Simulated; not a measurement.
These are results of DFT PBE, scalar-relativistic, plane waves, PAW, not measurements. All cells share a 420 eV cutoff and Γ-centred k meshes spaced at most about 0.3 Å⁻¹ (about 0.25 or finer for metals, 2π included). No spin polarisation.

These are static total energies at zero pressure.

Two relaxed structures of In2Au:

A.

Space group P4/mmm (No. 123). a = 4.577 Å, b = 4.577 Å, c = 3.718 Å, α = 90.00°, β = 90.00°, γ = 90.00°
```tsv
atom	site	symmetry	x	y	z
In	2e	mmm.	0.0000	0.5000	0.5000
Au	1a	4/mmm	0.0000	0.0000	0.0000
```

B.

Space group P-3m1 (No. 164). a = 3.633 Å, b = 3.633 Å, c = 6.399 Å, α = 90.00°, β = 90.00°, γ = 120.00°
| atom | site | symmetry | x | y | z |
| --- | --- | --- | --- | --- | --- |
| In | 2d | 3m. | 0.3333 | 0.6667 | 0.3056 |
| Au | 1a | -3m. | 0.0000 | 0.0000 | 0.0000 |

**Question.** Which form is favoured at zero pressure, and by what margin per atom?

**Answer.** B is lower, by 45 meV/atom. A has space group P4/mmm (No. 123), 26.0 Å³/atom and no gap on its mesh; B has the cadmium iodide type, space group P-3m1 (No. 164), 24.4 Å³/atom and no gap. Counting all near atoms (those within 1.25 times the shortest distance at each site; a plus sign parts nearer from farther groups), A has In 8, Au 8 and B has In 3+3, Au 6. The denser one is the lower, and pressure would at first widen the difference. Both come from invented guesses. The lowest form computed isn't among them: it has the fluorite type, space group Fm-3m (No. 225), 25.0 Å³/atom, is reached from a cell as deposited in COD and lies 117 meV/atom below the best shown.

These runs have no spin–orbit coupling, which can matter for Au. Cells relaxed within their symmetry can be saddle points. Some structure types and database cells were kept out of the candidates from the start, so a known form may be missing.
